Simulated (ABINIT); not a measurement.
SiC (Moissanite 3C):

```
Si C
1.0
     0.00000    2.17900    2.17900
     2.17900    0.00000    2.17900
     2.17900    2.17900    0.00000
Si C
1 1
Direct
  0.00000 0.00000 0.00000
  0.75000 0.75000 0.75000
```

Base run:

```yaml
Program: ABINIT 10.8.3 (patched build)
Functional: HLE16
Potentials_or_basis: JTH PAW PBE v2.0
Cutoff: 544 eV
k_mesh: 10 × 10 × 10
Occupations: fermi-dirac, width 0.05 eV
Spin: no spin polarisation
```

Its results: band gap on the k mesh 2.14 eV, indirect (least direct gap 5.28 eV); pressure -43.2 GPa.

Task: The run is repeated on the same cell with these changes: functional from HLE16 to SOGGA. What comes out?

Result: Band gap on the k mesh 1.14 eV, indirect (least direct gap 4.39 eV); pressure -1.7 GPa.

Caveats: the cell as given lies far from equilibrium (some runs); the potentials were made for a functional far from this one (some runs); so large a pressure means that the cell lies far from this level's equilibrium, or that cutoff or potentials fall short (some runs); the potentials were made for another functional, which shifts forces and pressure (some runs); the PAW data sets were made with another functional, which shifts forces and pressure a little (some runs).

Wall-clock times with 2 atoms in the input: SOGGA band structure, 17 s on one thread of AMD EPYC 9R45 (Zen 5); HLE16 band structure, 29 s on one thread of Arm Neoverse V2. Launch command: `abinit run.abi > log 2>&1`. This isn't a like-for-like benchmark. The hosts were shared, so the times are rough.
